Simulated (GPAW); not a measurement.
The system is CdS (Hawleyite).

```
Cd S
1.0
     0.00000    2.91650    2.91650
     2.91650    0.00000    2.91650
     2.91650    2.91650    0.00000
Cd S
1 1
Direct
  0.00000 0.00000 0.00000
  0.75000 0.75000 0.75000
```

```yaml
Program: GPAW 26.7.0
Task: relaxation of cell and atoms
Functional: BLYP
Dispersion: D4
Potentials_or_basis: PAW data sets generated in the run's folder for this functional
Cutoff: 600 eV
Basis: pw
k_mesh: 8 × 8 × 8
Occupations: fermi-dirac, width 0.05 eV
Spin: no spin polarisation
```

At the start: pressure 1.4 GPa; volume 24.81 Å³/atom.

How do energy, volume and symmetry change on relaxing?

Over 3 steps the energy falls by 2.9 meV/atom and the volume is 25.40 Å³/atom (+2.4 %); space group F-43m (No. 216, to 0.05 Å).

Step by step:
| step | energy change (eV) | largest force (eV/Å) | pressure (GPa) | volume (Å³) |
| --- | --- | --- | --- | --- |
| 1 | 0.0000 | 0.0000 | 1.45 | 49.62 |
| 2 | -0.0020 | 0.0000 | 1.15 | 49.85 |
| 3 | -0.0057 | 0.0000 | 0.04 | 50.80 |

Final structure:
```xyz
2
Lattice="0.0000 2.9395 2.9395 2.9395 0.0000 2.9395 2.9395 2.9395 0.0000" Properties=species:S:1:pos:R:3 pbc="T T T"
Cd    0.0000    0.0000    0.0000
S     4.4093    4.4093    4.4093
```

Caveat: the real-space grid changes only in steps as the cell moves.

Cost: the BLYP+D4 cell relaxation behind this (2 atoms in its input) needed 88 s on one thread of Arm Neoverse V1. The host was shared with other jobs.
